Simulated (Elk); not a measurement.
**LaP: equation of state with LDA**

Crystal: LaP.

```
La P
1.0
     0.00000    3.01250    3.01250
     3.01250    0.00000    3.01250
     3.01250    3.01250    0.00000
La P
1 1
Direct
  0.00000 0.00000 0.00000
  0.50000 0.50000 0.50000
```

* Program: Elk 11.2.3 (patched build)
* Task: equation of state
* Functional: LDA
* Potentials or basis: APW+lo converged
* rgkmax: 10
* k mesh: 8 × 8 × 8
* Occupations: fermi-dirac, width 0.05 eV
* Spin: no spin polarisation
* Local orbitals added to the species files: ["La f", "P d"]
* Muffin-tin radii: P 2.2, La 2.8 bohr
* gmaxvr: 20
* lmaxapw: 10
* lmaxo: 8
* nrmtscf: 1.5
* nxlo: 2
* lorbcnd: yes
* nempty: 8
* epspot: 1e-06
* epsengy: 1e-05
* maxscl: 120
* tforce: yes

| Item | Value |
| --- | --- |
| Equilibrium volume | 26.19 Å³/atom |
| Bulk modulus | 81 GPa |
| Pressure derivative of the bulk modulus | 3.8 |

Energy against volume, from the lowest point:
```
volume (Å³/atom)  energy (meV/atom)
          25.699               2.38
          26.245               0.00
          26.792               3.31
          27.339              11.76
          27.886              24.87
          28.432              42.17
          28.979              63.29
```

All runs of the series together: 2.9 min on 4 threads of Arm Neoverse V1 (shared host).

Spin-orbit coupling is left out, which matters for the levels of La. LDA usually gives volumes a few per cent too small.
